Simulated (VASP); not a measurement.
Crystal: AgO.

```
Ag O
1.0
     2.37559   -2.17839    0.00000
     2.37559    2.17839    0.00000
    -0.06281    0.00000    5.57566
Ag O
2 2
Direct
  0.00000 0.50000 0.50000
  0.50000 0.00000 0.00000
  0.00358 0.99642 0.25000
  0.99642 0.00358 0.75000
```

The cell comes from a database or a generator and needn't be the stable form of this composition.

- Program: VASP 6.6.1
- Task: relaxation of cell and atoms
- Functional: LDA
- Potentials or basis: VASP PAW LDA potentials, release 64 (Ag, O)
- Cutoff: 600 eV
- k mesh: 14 × 14 × 8
- Occupations: gaussian, width 0.1 eV
- Spin: no spin polarisation

At the start: pressure -7.1 GPa; volume 14.43 Å³/atom.

Task: How do energy, volume and symmetry change on relaxing?

Result: Over 23 steps the energy falls by 18.8 meV/atom and the volume is 13.74 Å³/atom (-4.7 %); space group P4_2/mmc (No. 131, to 0.05 Å).

Step by step:
```tsv
step	energy change (eV)	largest force (eV/Å)	pressure (GPa)	volume (Å³)
1	0.0000	0.0142	-7.06	57.71
2	-0.0257	0.0054	6.94	52.56
3	-0.0722	0.0031	-0.01	54.74
4	-0.0722	0.0029	0.17	54.69
5	-0.0724	0.0038	-0.09	54.79
6	-0.0724	0.0043	-0.23	54.85
7	-0.0725	0.0045	-0.22	54.85
8	-0.0728	0.0051	-0.18	54.87
9	-0.0732	0.0063	-0.10	54.90
10	-0.0735	0.0088	0.05	54.95
11	-0.0737	0.0052	-0.06	55.02
12	-0.0740	0.0028	-0.32	55.15
13	-0.0744	0.0037	-0.13	55.08
14	-0.0747	0.0050	0.12	54.98
15	-0.0746	0.0076	0.63	54.79
16	-0.0747	0.0062	0.35	54.90
17	-0.0749	0.0051	0.32	54.91
18	-0.0753	0.0019	0.16	54.93
19	-0.0753	0.0006	0.09	54.94
20	-0.0753	0.0003	0.08	54.94
21	-0.0753	0.0000	0.07	54.95
22	-0.0753	0.0002	0.07	54.94
23	-0.0753	0.0002	0.00	54.97
```

Final structure:
```
Ag O
1.0
     2.24890   -2.25026    0.00777
     2.24890    2.25026    0.00777
    -0.04156    0.00000    5.43091
Ag O
2 2
Cartesian
  1.1037 1.1251 2.7193
  1.1245 -1.1251 0.0039
  2.2385 2.2448 1.3655
  2.2177 -2.2448 4.0810
```

The LDA cell relaxation behind this (4 atoms in its input) took 72 min of wall time on one MPI rank of Intel Xeon 6975P-C (Granite Rapids). Launch command: `mpirun -np 1 vasp_std > vasp.out`. The host was shared with other jobs, which can slow a run.
